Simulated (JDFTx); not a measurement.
## NbH2 under changes of volume

One of the cells (7.917 Å³/atom); the others are scaled copies at fixed shape and fractional positions:

```xyz
3
Lattice="0.0000 2.2815 2.2815 2.2815 0.0000 2.2815 2.2815 2.2815 0.0000" Properties=species:S:1:pos:R:3 pbc="T T T"
Nb    0.0000    0.0000    0.0000
H     3.4223    3.4223    3.4223
H     1.1407    1.1407    1.1407
```

| Quantity | Value |
| --- | --- |
| Program | JDFTx 1.7.0 (patched build) |
| Functional | PBE |
| Potentials or basis | PseudoDojo-SR-PBE-0.5-standard |
| Cutoff | 1116 eV |
| Density cutoff | 8925 eV |
| k mesh | 10 × 10 × 10 |
| Occupations | fermi-dirac, width 0.05 eV |
| Spin | no spin polarisation |

```csv
volume (Å³/atom),energy over the lowest point (meV/atom),pressure (GPa)
7.442,?,?
7.600,6.72,7.5
7.759,1.41,3.3
7.917,0.00,-0.4
8.076,2.10,-3.8
8.234,7.36,-6.8
8.392,15.49,-9.6
```

Q: What does the run at 7.442 Å³/atom give?

A: Energy over the lowest point 16.33 meV/atom; pressure 12.0 GPa.

Worked out: A Birch-Murnaghan fit of order 3 (a polynomial in V^(-2/3)) to the other rows has its minimum at 7.90 Å³/atom with B0 = V·E''(V) = 179 GPa and B' = 3.9. It gives 16.26 meV/atom at 7.442 Å³/atom, against the run's 16.33, and -dE/dV = 12.0 GPa, against 12.0.

Energies are extrapolated to zero smearing.

Time and hardware: 7 timed runs behind this (PBE equation of state; inputs of 3 atoms) needed 50 to 52 s of wall time each (median 51 s), on one thread of Arm Neoverse V1. Launch command: `jdftx -c 1 -i NbH2.in -o NbH2.out`. The hosts were shared with other jobs.
